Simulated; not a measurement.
TaC: equation of state with PBEsol

TaC:

```
CELL_PARAMETERS angstrom
0.00000 2.22300 2.22300
2.22300 0.00000 2.22300
2.22300 2.22300 0.00000
ATOMIC_POSITIONS crystal
Ta 0.00000 0.00000 0.00000
C 0.50000 0.50000 0.50000
```

| Quantity | Value |
| --- | --- |
| Program | unnamed code |
| Task | equation of state |
| Functional | PBEsol |
| Potentials or basis | all-electron LAPW, scalar-relativistic |
| Basis error allowed | 0.0005 eV/atom |
| k mesh | 10 × 10 × 10 |
| Occupations | fermi-dirac, width 0.05 eV |
| Spin | no spin polarisation |

```
Equilibrium volume                      : 10.93 Å³/atom
Bulk modulus                            : 341 GPa
Pressure derivative of the bulk modulus : 4.2
```

Energy against volume, from the lowest point:
| volume (Å³/atom) | energy (meV/atom) |
| --- | --- |
| 10.326 | 38.87 |
| 10.546 | 14.99 |
| 10.766 | 2.40 |
| 10.985 | 0.00 |
| 11.205 | 6.78 |
| 11.425 | 21.83 |
| 11.645 | 44.34 |

All runs of the series together: 86 s on 1 thread of Arm Neoverse V2, on a shared host.

Spin-orbit coupling is left out, which matters for the levels of Ta.
